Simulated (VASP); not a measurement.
Runs of VASP 6.6.1 on YbAl3. The structure is cubic, space group Pm-3m (No. 221). Conventional cell: a = 4.292 Å, b = 4.292 Å, c = 4.292 Å, α = 90.00°, β = 90.00°, γ = 90.00°. Yb (site symmetry m-3m) is surrounded by 12 Al at 3.03 Å. Around Al (site symmetry 4/mmm) lie 4 Yb at 3.03 Å and 8 Al at 3.03 Å. The cell comes from a database or a generator and needn't be the stable form of this composition.

```csv
task,level,spin,cell,k mesh,cutoff (eV),pressure (GPa),moment (μB)
band structure,PBEsol,"collinear, ferromagnetic start",as given,6 × 6 × 6,520,-4.8,0.00
band structure,LDA,"collinear, ferromagnetic start",as given,6 × 6 × 6,520,-6.7,0.00
relaxation of cell and atoms,LDA,"collinear, ferromagnetic start",relaxed,6 × 6 × 6,600,0.0,0.00
band structure,LDA,"collinear, ferromagnetic start, SOC",as given,5 × 5 × 5,520,(a),0.00
```

Alike in all rows: potentials or basis VASP PAW PBE potentials, release 64 (Yb, Al); smearing fermi-dirac 0.05 eV.

Q: Estimate the missing entries.

A: (a) -6.8.

Caveats: the PAW data sets were made with another functional, which shifts forces and pressure a little.

Runs at the PBE level aren't shown here.

Wall times with 4 atoms in the input: LDA band structure, 2.5 min; PBEsol band structure, 4.7 min; LDA band structure with spin-orbit coupling, 9.6 min; LDA cell relaxation, 19 min. They ran on one MPI rank of Intel Xeon Platinum 8488C (Sapphire Rapids). Each time covers all that its run computed. The hosts were shared with other jobs, which can slow a run.
